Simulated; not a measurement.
# Which functional gave which column?

WSe₂ in space group P6_3/mmc was relaxed by PAW and its harmonic phonons by finite displacements (no LO-TO term; negative means unstable) computed by all-electron LAPW, scalar-relativistic, once under each of LDA, PBEsol, r²SCAN.

```
           quantity                        A                        B                        C
   volume (Å³/atom)                    21.75                    19.55                    20.42
               cell  a = 3.315, c = 13.713 Å  a = 3.250, c = 12.822 Å  a = 3.271, c = 13.222 Å
       highest mode                 307 cm⁻¹                 310 cm⁻¹                 306 cm⁻¹
lowest optical at Γ                14.7 cm⁻¹                24.6 cm⁻¹                19.3 cm⁻¹
```

Problem. Which column belongs to which functional?

Solution. A is r²SCAN, B is LDA, C is PBEsol. The volumes rise from LDA over PBEsol to r²SCAN here. LDA's overbinding makes it the smallest as a rule; the order of the other two is common but has exceptions.

Settings: (A) k mesh 6×6×2, fixed occupations, basis error target 1 meV/atom. (B) k mesh 6×6×2, fixed occupations, basis error target 0.5 meV/atom. (C) k mesh 6×6×2, fixed occupations, basis error target 1 meV/atom.

Limits of these numbers: no spin-orbit coupling on heavy atoms; no dispersion correction, so the spacing and stiffness between layers or molecules are poor; zone-boundary modes aren't tested.

Wall-clock times, where recorded: r2SCAN phonon run, 4.7 min on 2 threads of Intel Xeon 6975P-C (Granite Rapids); LDA phonon run, 5.8 min on 2 threads of Intel Xeon Platinum 8488C (Sapphire Rapids); PBEsol phonon run, 9.4 min on 2 threads of Arm Neoverse V1. This isn't a like-for-like benchmark. The hosts were shared, and the program was a development build.
